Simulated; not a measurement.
## MgZnO2: the effect of functional

MgZnO2:

```
Zn Mg O
1.0
     1.52181    0.87862    4.94647
    -1.52181    0.87862    4.94647
     0.00000   -1.75724    4.94647
Zn Mg O
1 1 2
Direct
  0.50000 0.50000 0.50000
  0.00000 0.00000 0.00000
  0.74709 0.74709 0.74709
  0.25291 0.25291 0.25291
```

The cell comes from a database or a generator and needn't be the stable form of this composition.

Alike in all runs:

```yaml
Program: an electronic-structure code
Task: band structure
Potentials_or_basis: all-electron LAPW, scalar-relativistic
Cutoff: 320 eV (chosen from the basis error)
Basis_error_allowed: 0.002 eV/atom
k_mesh: 10 × 10 × 10
Occupations: fermi-dirac, width 0.05 eV
Spin: no spin polarisation
```

```csv
functional,gap on the mesh (eV),pressure (GPa),largest force (eV/Å)
PBE,2.40,-0.6,0.09
LDA,?,?,?
PBEsol,2.32,-6.5,0.24
r2SCAN,3.10,-7.2,0.21
```

**Question.** What does the run with functional LDA give?

**Answer.** gap on the mesh 2.35 eV; pressure -12.6 GPa; largest force 0.29 eV/Å.

A k mesh can miss the band edges.

Wall-clock times with 4 atoms in the input: LDA band structure, 38 s; PBE band structure, 41 s; PBEsol band structure, 42 s; r2SCAN band structure, 45 s. They ran on 2 threads of AMD EPYC 7R43 (Zen 3). This isn't a like-for-like benchmark. The hosts were shared with other jobs. The program was a development build.
